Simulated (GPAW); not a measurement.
**ZrSeS in GPAW: the effect of strain tetragonal**

ZrSeS:

```xyz
3
Lattice="3.6000 0.0000 0.0000 -1.8000 3.1177 0.0000 0.0000 0.0000 6.7652" Properties=species:S:1:pos:R:3 pbc="T T T"
Zr    0.0000    0.0000    0.0846
Se    1.8000    1.0392    5.0968
S     0.0000    2.0785    1.5838
```

The cell comes from a database or a generator and needn't be the stable form of this composition.

Alike in all runs:

```yaml
Program: GPAW 26.7.0
Task: band structure
Functional: PBEsol
Potentials_or_basis: PAW data sets generated in the run's folder for this functional
Cutoff: 600 eV
Basis: pw
k_mesh: 6 × 6 × 3
Occupations: fermi-dirac, width 0.05 eV
Spin: no spin polarisation
Maxiter: 150
Band_path: GMKGALHA,LM,KH
Band_points: 80
```

```csv
strain tetragonal,pressure (GPa),largest force (eV/Å)
-0.04,-1.9,0.78
-0.02,-2.1,0.46
-0.01,-2.3,0.31
0,-2.6,0.20
0.01,?,?
0.02,-3.2,0.19
0.04,-3.8,0.29
```

What does the run with strain tetragonal 0.01 give?

Pressure -2.9 GPa; largest force 0.14 eV/Å.

Worked out: A parabola through the other rows of the pressure, of slope -28.1 GPa per unit of strain tetragonal there, gives -2.8 GPa, against the run's -2.9. A parabola through the other rows of the largest force, of slope -2.36 eV/Å per unit of strain tetragonal there, gives 0.19 eV/Å, against the run's 0.14.

Caveats: the density grid can change from cell to cell, which puts small steps into energies and stress; this functional lacks dispersion, which binds the layers, so the pressure and a relaxed spacing across them are unreliable.

Time and hardware: 7 timed runs behind this (PBEsol band structure; inputs of 3 atoms) needed 36 to 38 s of wall time each (median 37 s), on one thread of AMD EPYC 9R45 (Zen 5). The hosts were shared with other jobs, which can slow a run.
